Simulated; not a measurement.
SrAs2Ru2:

```xyz
5
Lattice="-2.0874 2.0874 5.7005 2.0874 -2.0874 5.7005 2.0874 2.0874 -5.7005" Properties=species:S:1:pos:R:3 pbc="T T T"
Ru    0.0000    2.0874    2.8502
Ru    2.0874    0.0000    2.8502
Sr    0.0000    0.0000    0.0000
As    0.0000    0.0000    4.0676
As    0.0000    0.0000    7.3334
```

The cell is a database's computed one.

Base run:

| Property | Result |
| --- | --- |
| Program | unnamed code |
| Functional | PBEsol |
| Potentials or basis | built-in PAW |
| Cutoff | 420 eV (not typed: the program's choice for these potentials) |
| k mesh | 7 × 7 × 7 |
| Occupations | fermi-dirac, width 0.05 eV |
| Spin | spin-orbit coupling, no magnetisation |

Its results: band gap on the k mesh none (metal or under the smearing width); pressure -2.5 GPa; largest force 0.069 eV/Å.

Q: The run is repeated on the same cell with these changes: functional from PBEsol to r2SCAN; cutoff from 420 eV (not typed: the program's choice for these potentials) to 500 eV (not typed: the program's choice for these potentials). What comes out?

A: Band gap on the k mesh none (metal or under the smearing width); pressure -0.2 GPa; largest force 0.027 eV/Å.

Caveats: the PAW data sets come from PBE, with cores solved anew for the run's functional, which leaves a small shift of forces and pressure.

Wall-clock times with 5 atoms in the input: PBEsol band structure with spin-orbit coupling, 2 min; r2SCAN band structure with spin-orbit coupling, 2.9 min. They ran on 2 threads of Intel Xeon 6975P-C (Granite Rapids). The times give a sense of scale, and aren't a controlled comparison. The hosts were shared, so the times are rough. The program was a development build.
